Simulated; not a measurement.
# PbO (Litharge) (P4/nmm): notebook, part 2 of 2

The steps go on from the part before.

## 3. Single point, LDA, 18.74 Å³/atom (volume scaled by 0.94)

Input file input.yaml:

```yaml
crystal:
  lattice:
    - [3.9085485738, 0.0, 0.0]
    - [0.0, 3.9085485738, 0.0]
    - [0.0, 0.0, 4.9077264047]
  atoms:
    - { symbol: Pb, position: [0.5, 0.0, 0.76] }
    - { symbol: Pb, position: [0.0, 0.5, 0.24] }
    - { symbol: O, position: [0.5, 0.5, 0.0] }
    - { symbol: O, position: [0.0, 0.0, 0.0] }
hamiltonian:
  xc: lda
  pseudopotentials: { kind: paw }
kpoints:
  mp_grid: { grid: [7, 7, 6] }
scf:
  occupations: { method: fermi_dirac, width: 0.05 }
output:
  forces: true
  stress: true
  eigenvalues: true
```

Potentials or basis: built-in PAW.

The run is started by

```console
dft run input.yaml --threads 2 --pin off --max-ram 5632MiB --backend cpu --events-out ev --progress --plain --runs-dir out
```

The program printed:

```text
Warning: RAYON_NUM_THREADS=2 ignored (pool sized by the plan → 2); use --threads N
Engine: dft, x86_64-unknown-linux-gnu
Pseudopotentials: kind: paw
Pseudopotential: Pb, paw, valence charge 14, recommended cutoff 420 eV (normal), Pb.paw
Pseudopotential: O, paw, valence charge 6, recommended cutoff 420 eV (normal), O.paw
Functional definition: SPW92
  exchange = slater_x
  correlation = pw_c
Crystal: 4 atoms, lattice volume = 74.974 Å³
Basis set: ecut = 420 eV, 1489 PW (Γ)
Bands: 24, of which v1, the nominal top of the filled ones, is band 20 counted from 1 (19 counted from 0)
Symmetry: 16 space group operations
Space group: P4/nmm (ITA 129), of the structure as read, at distance tolerance 4.2e-5 Å
k-points: 40 of 294
Non-local potential: Pb, projectors of the file, l = 0: 2, l = 1: 2, l = 2: 2, l = 3: 2
Non-local potential: O, projectors of the file, l = 0: 2, l = 1: 2, l = 2: 1
PAW form: soft (Blöchl's): semilocal exchange-correlation on the pseudo side does not see the compensation charge
PAW frozen core: Pb, regenerated for the run's functional, and the local potential with it (the file was generated under x = pbe(κ = 0.804, μ = 0.2195149727645171), c = pbe(β = 0.06672455060314922))
PAW frozen core: O, regenerated for the run's functional, and the local potential with it (the file was generated under x = pbe(κ = 0.804, μ = 0.2195149727645171), c = pbe(β = 0.06672455060314922))
PAW one-centre angular grid: Pb, 590 points (default); XC on 64 Gauss nodes
[... 20 lines left out ...]
Fermi energy:    9.695991 eV
--- Per-component energies (eV) ---
  E_band       = -87.542645
  E_kinetic    = 930.035760
  E_local      = -3006.488301  (includes V_loc(G=0)·N_el)
  E_nonlocal   = 810.572495
  E_hartree    = 1191.248765
  E_xc         = -583.387982
  E_vxc        = -453.816119  (∫ρ·V_xc dr)
  E_paw        = -20501.818125  (= ΣΔE_a)
  E_vpaw       = -750.350970  (= ΣTr[D̂ρ^β])
  E_aug_tail   = 0.004937  (compensation charges beyond the density's cutoff)
  E_ewald      = -3154.771123
  E_core_change = 0.038416  (= ΣΔE_core)
  E_smearing   = -0.000000  (= −TS)
  E_closure    = -0.000000  (closes the sum)
  Σ components = -24314.565159   (vs F -24314.565159, Δ=0.00e0)
--- Forces (eV/Å), atoms counted from 1 ---
  atom   1  Pb    -0.00000000     0.00000000    -0.23211990
  atom   2  Pb     0.00000000     0.00000000     0.23211990
  atom   3  O     -0.00000000     0.00000000     0.00000000
  atom   4  O      0.00000000     0.00000000    -0.00000000
  max |Σ_I F_I| component: 2.78e-17 eV/Å
--- Stress (GPa, compression-positive) ---
        2.058914       0.000000      -0.000000
        0.000000       2.058914      -0.000000
       -0.000000      -0.000000       1.292780
  P = ⅓ Tr σ = 1.8035 GPa (18.035 kbar)
--- Band table (eV; the first three rows and the last of 40) ---
  k-point 0: bands = ["-9.6019", "-8.9347", "-7.0008", "-7.0008", "-6.9149", "-6.9148", "-6.7981", "-6.7129", "-6.7129", "-6.7036", "-6.6752", "-5.1584", "1.5579", "2.1558", "4.3852", "4.3852", "7.1236", "7.1625", "7.1625", "9.0345", "11.5374", "14.5702", "14.6805", "14.6805"]
  k-point 1: bands = ["-9.5931", "-8.9292", "-6.9873", "-6.9873", "-6.9262", "-6.9002", "-6.7908", "-6.7298", "-6.7298", "-6.7090", "-6.6826", "-5.1534", "0.8195", "3.0992", "4.4314", "4.4314", "7.1132", "7.1562", "7.1562", "8.8763", "11.2521", "13.9376", "13.9376", "14.4339"]
  k-point 2: bands = ["-9.5755", "-8.9182", "-6.9532", "-6.9532", "-6.9490", "-6.8665", "-6.7719", "-6.7707", "-6.7707", "-6.7240", "-6.7017", "-5.1437", "0.1767", "4.2731", "4.5284", "4.5284", "7.0933", "7.1402", "7.1402", "8.3348", "10.9671", "13.1790", "13.1790", "13.6869"]
  k-point 39: bands = ["-9.1569", "-9.1264", "-6.8671", "-6.8348", "-6.8043", "-6.7817", "-6.7706", "-6.7676", "-6.7297", "-6.7285", "-5.7859", "-5.6807", "0.4930", "0.6645", "4.4375", "4.8088", "6.6830", "6.8977", "7.5936", "7.7930", "12.4264", "12.5613", "13.2123", "14.1306"]
```

Wall time 1.4 s (2 threads of Intel Xeon Platinum 8488C (Sapphire Rapids), shared host); peak memory 0.41 GiB.

Results:

* Free energy: -24314.5652 eV
* Pressure: 1.8 GPa
* Largest force: 0.232 eV/Å
* Band gap on the k mesh: 1.29 eV, indirect (least direct gap 2.38 eV)

Caveat: odd divisions of the mesh miss points on the zone boundary, where band edges often lie, so the gap on the mesh can be too wide; the pressure holds a Pulay correction of +0.4 GPa for the finite cutoff; spin-orbit coupling is left out, which as a rule narrows the gap of such compounds by several tenths of an eV; the PAW data sets come from PBE, with cores solved anew for the run's functional, which leaves a small shift of forces and pressure.

## 4. Single point, LDA, 19.14 Å³/atom (volume scaled by 0.96)

input.yaml: that of step 3 with these lines changed.

```diff
@@ -2,5 +2,5 @@
   lattice:
-    - [3.9085485738, 0.0, 0.0]
-    - [0.0, 3.9085485738, 0.0]
-    - [0.0, 0.0, 4.9077264047]
+    - [3.9360744706, 0.0, 0.0]
+    - [0.0, 3.9360744706, 0.0]
+    - [0.0, 0.0, 4.942288997]
   atoms:
```

The run is started by

```console
dft run input.yaml --threads 2 --pin off --max-ram 5632MiB --backend cpu --events-out ev --progress --plain --runs-dir out
```

It took 1.6 s on 2 threads of Intel Xeon Platinum 8488C (Sapphire Rapids), shared host; peak memory 0.39 GiB.

The run converged. Its results:

```yaml
Free_energy: -24314.5728 eV
Pressure: -0.2 GPa
Largest_force: 0.069 eV/Å
Band_gap_on_the_k_mesh: 1.32 eV, indirect (least direct gap 2.35 eV)
```

Caveat: odd divisions of the mesh miss points on the zone boundary, where band edges often lie, so the gap on the mesh can be too wide; the pressure holds a Pulay correction of +0.4 GPa for the finite cutoff; spin-orbit coupling is left out, which as a rule narrows the gap of such compounds by several tenths of an eV; the PAW data sets come from PBE, with cores solved anew for the run's functional, which leaves a small shift of forces and pressure.

## 5. Single point, LDA, 19.54 Å³/atom (volume scaled by 0.98)

input.yaml: that of step 4 with these lines changed.

```diff
@@ -2,5 +2,5 @@
   lattice:
-    - [3.9360744706, 0.0, 0.0]
-    - [0.0, 3.9360744706, 0.0]
-    - [0.0, 0.0, 4.942288997]
+    - [3.9632206696, 0.0, 0.0]
+    - [0.0, 3.9632206696, 0.0]
+    - [0.0, 0.0, 4.9763748258]
   atoms:
```

The run is started by

```console
dft run input.yaml --threads 2 --pin off --max-ram 5632MiB --backend cpu --events-out ev --progress --plain --runs-dir out
```

Run time: 1.5 s. Hardware: 2 threads of Intel Xeon Platinum 8488C (Sapphire Rapids), shared host; peak memory 0.42 GiB.

It converged, with:

```yaml
Free_energy: -24314.5615 eV
Pressure: -2.0 GPa
Largest_force: 0.347 eV/Å
Band_gap_on_the_k_mesh: 1.36 eV, indirect (least direct gap 2.32 eV)
```

Caveat: odd divisions of the mesh miss points on the zone boundary, where band edges often lie, so the gap on the mesh can be too wide; the pressure holds a Pulay correction of +0.4 GPa for the finite cutoff; spin-orbit coupling is left out, which as a rule narrows the gap of such compounds by several tenths of an eV; the PAW data sets come from PBE, with cores solved anew for the run's functional, which leaves a small shift of forces and pressure.

## 6. Single point, LDA, 19.94 Å³/atom

input.yaml: that of step 5 with these lines changed.

```diff
@@ -2,5 +2,5 @@
   lattice:
-    - [3.9632206696, 0.0, 0.0]
-    - [0.0, 3.9632206696, 0.0]
-    - [0.0, 0.0, 4.9763748258]
+    - [3.99, 0.0, 0.0]
+    - [0.0, 3.99, 0.0]
+    - [0.0, 0.0, 5.01]
   atoms:
```

Potentials or basis: built-in PAW.

The run is started by

```console
dft run input.yaml --threads 2 --pin off --max-ram 5632MiB --backend cpu --events-out ev --progress --plain --runs-dir out
```

Wall time 1.4 s (2 threads of Intel Xeon Platinum 8488C (Sapphire Rapids), shared host); peak memory 0.42 GiB.

The run converged. Its results:

```yaml
Free_energy: -24314.5332 eV
Pressure: -3.6 GPa
Largest_force: 0.605 eV/Å
Band_gap_on_the_k_mesh: 1.39 eV, indirect (least direct gap 2.29 eV)
```

Caveat: odd divisions of the mesh miss points on the zone boundary, where band edges often lie, so the gap on the mesh can be too wide; the pressure holds a Pulay correction of +0.4 GPa for the finite cutoff; spin-orbit coupling is left out, which as a rule narrows the gap of such compounds by several tenths of an eV; the PAW data sets come from PBE, with cores solved anew for the run's functional, which leaves a small shift of forces and pressure.

## 7. Single point, LDA, 20.34 Å³/atom (volume scaled by 1.02)

input.yaml: that of step 6 with these lines changed.

```diff
@@ -2,5 +2,5 @@
   lattice:
-    - [3.99, 0.0, 0.0]
-    - [0.0, 3.99, 0.0]
-    - [0.0, 0.0, 5.01]
+    - [4.0164246111, 0.0, 0.0]
+    - [0.0, 4.0164246111, 0.0]
+    - [0.0, 0.0, 5.0431797749]
   atoms:
```

The run is started by

```console
dft run input.yaml --threads 2 --pin off --max-ram 5632MiB --backend cpu --events-out ev --progress --plain --runs-dir out
```

It took 1.5 s on 2 threads of Intel Xeon Platinum 8488C (Sapphire Rapids), shared host; peak memory 0.42 GiB.

It converged, with:

```yaml
Free_energy: -24314.4899 eV
Pressure: -5.1 GPa
Largest_force: 0.843 eV/Å
Band_gap_on_the_k_mesh: 1.41 eV, indirect (least direct gap 2.26 eV)
```

Caveat: odd divisions of the mesh miss points on the zone boundary, where band edges often lie, so the gap on the mesh can be too wide; the pressure holds a Pulay correction of +0.4 GPa for the finite cutoff; spin-orbit coupling is left out, which as a rule narrows the gap of such compounds by several tenths of an eV; the PAW data sets come from PBE, with cores solved anew for the run's functional, which leaves a small shift of forces and pressure.

## 8. Single point, LDA, 20.74 Å³/atom (volume scaled by 1.04)

input.yaml: that of step 7 with these lines changed.

```diff
@@ -2,5 +2,5 @@
   lattice:
-    - [4.0164246111, 0.0, 0.0]
-    - [0.0, 4.0164246111, 0.0]
-    - [0.0, 0.0, 5.0431797749]
+    - [4.0425060212, 0.0, 0.0]
+    - [0.0, 4.0425060212, 0.0]
+    - [0.0, 0.0, 5.0759286131]
   atoms:
@@ -21 +21,5 @@
   eigenvalues: true
+  write_density: true
+  write_potential: true
+  elf: true
+  volumetric_format: npy
```

The run is started by

```console
dft run input.yaml --threads 2 --pin off --max-ram 5632MiB --backend cpu --events-out ev --progress --plain --runs-dir out
```

Run time: 1.9 s. Hardware: 2 threads of Intel Xeon Platinum 8488C (Sapphire Rapids), shared host; peak memory 0.43 GiB.

The run converged. Its results:

| Item | Value |
| --- | --- |
| Free energy | -24314.4332 eV |
| Pressure | -6.3 GPa |
| Largest force | 1.063 eV/Å |
| Band gap on the k mesh | 1.43 eV, indirect (least direct gap 2.21 eV) |

Caveat: odd divisions of the mesh miss points on the zone boundary, where band edges often lie, so the gap on the mesh can be too wide; the pressure holds a Pulay correction of +0.4 GPa for the finite cutoff; spin-orbit coupling is left out, which as a rule narrows the gap of such compounds by several tenths of an eV; the PAW data sets come from PBE, with cores solved anew for the run's functional, which leaves a small shift of forces and pressure; forces of over 1 eV/Å show positions far from the minimum, so gaps and moduli don't describe the material at rest.

## 9. Single point, LDA, 21.14 Å³/atom (volume scaled by 1.06)

input.yaml: that of step 8 with these lines changed.

```diff
@@ -2,5 +2,5 @@
   lattice:
-    - [4.0425060212, 0.0, 0.0]
-    - [0.0, 4.0425060212, 0.0]
-    - [0.0, 0.0, 5.0759286131]
+    - [4.0682551615, 0.0, 0.0]
+    - [0.0, 4.0682551615, 0.0]
+    - [0.0, 0.0, 5.1082602403]
   atoms:
@@ -21,5 +21 @@
   eigenvalues: true
-  write_density: true
-  write_potential: true
-  elf: true
-  volumetric_format: npy
```

Potentials or basis: built-in PAW.

The run is started by

```console
dft run input.yaml --threads 2 --pin off --max-ram 5632MiB --backend cpu --events-out ev --progress --plain --runs-dir out
```

It took 1.6 s on 2 threads of Intel Xeon Platinum 8488C (Sapphire Rapids), shared host; peak memory 0.43 GiB.

It converged, with:

```
Free energy            : -24314.3644 eV
Pressure               : -7.5 GPa
Largest force          : 1.267 eV/Å
Band gap on the k mesh : 1.46 eV, indirect (least direct gap 2.15 eV)
```

Caveat: odd divisions of the mesh miss points on the zone boundary, where band edges often lie, so the gap on the mesh can be too wide; the pressure holds a Pulay correction of +0.4 GPa for the finite cutoff; spin-orbit coupling is left out, which as a rule narrows the gap of such compounds by several tenths of an eV; the PAW data sets come from PBE, with cores solved anew for the run's functional, which leaves a small shift of forces and pressure; forces of over 1 eV/Å show positions far from the minimum, so gaps and moduli don't describe the material at rest.

## 10. Equation of state, LDA

Potentials or basis: built-in PAW.

This step only gathers the single runs of the series.

Results:

```
Equilibrium volume                        : 19.10 Å³/atom
Bulk modulus at fixed shape and positions : 92 GPa
Pressure derivative of the bulk modulus   : 4.5
```

Energy against volume, from the lowest point:
```csv
volume (Å³/atom),energy (meV/atom)
18.744,1.91
19.142,0.00
19.541,2.82
19.940,9.89
20.339,20.72
20.738,34.89
21.136,52.10
```

Caveat: the cell was scaled at fixed shape and fractional positions, which overstates the stiffness of a crystal with free parameters, most of all of layers and chains.
